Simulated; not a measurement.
Runs of the program on LaSb. It takes space group Fm-3m (No. 225, cubic). The conventional cell has a = 6.490 Å, b = 6.490 Å, c = 6.490 Å, α = 90.00°, β = 90.00°, γ = 90.00°. Around La (site symmetry m-3m) lie 6 Sb at 3.25 Å. Around Sb (site symmetry m-3m) lie 6 La at 3.25 Å.

```csv
task,level,spin,cell,k mesh,points for each segment of the path,mesh quality,gap on the mesh (eV),pressure (GPa),relaxed volume (Å³/atom)
single point,HSE06,"SOC, no magnetisation",as given,3 × 3 × 3,-,coarse,none,1.6,-
relaxation of cell and atoms,HSE06,off,relaxed,4 × 4 × 4,-,coarse,none,0.0,(b)
band structure,HSE06,off,as given,4 × 4 × 4,4,coarse,none,1.2,-
relaxation of cell and atoms,B3LYP,off,relaxed,4 × 4 × 4,-,not flagged,0.44,0.0,(a)
```

Alike in all rows: potentials or basis built-in PAW; cutoff (eV) 420; smearing fermi-dirac 0.05 eV.

Fill in the values left out.

(a) 36.78; (b) 34.87.

Caveats: some runs use coarse meshes; the magnetic or orbital state may not be the lowest; the PAW data sets come from PBE, with cores solved anew for the run's functional, which leaves a small shift of forces and pressure; the thresholds are loose for stress (some runs); the plane-wave basis is chosen anew once the cell has moved, so the energies of steps on either side of that aren't comparable (some runs); spin-orbit coupling is left out, which moves the levels of the heavy elements (some runs).

A k mesh can miss the band edges, and rows without SOC leave out spin-orbit coupling on La, Sb.

A gap of «none» marks a metal or a gap under the smearing width.

Wall time of the runs with 2 atoms in the input: B3LYP cell relaxation, 46 s; HSE06 cell relaxation, 55 s; HSE06 single point with spin-orbit coupling, 59 s; HSE06 band structure, 1.8 min. They ran on 2 threads of AMD EPYC 9R14 (Zen 4) or Intel Xeon 6975P-C (Granite Rapids). This isn't a like-for-like benchmark. The hosts were shared with other jobs. The program was a development build.
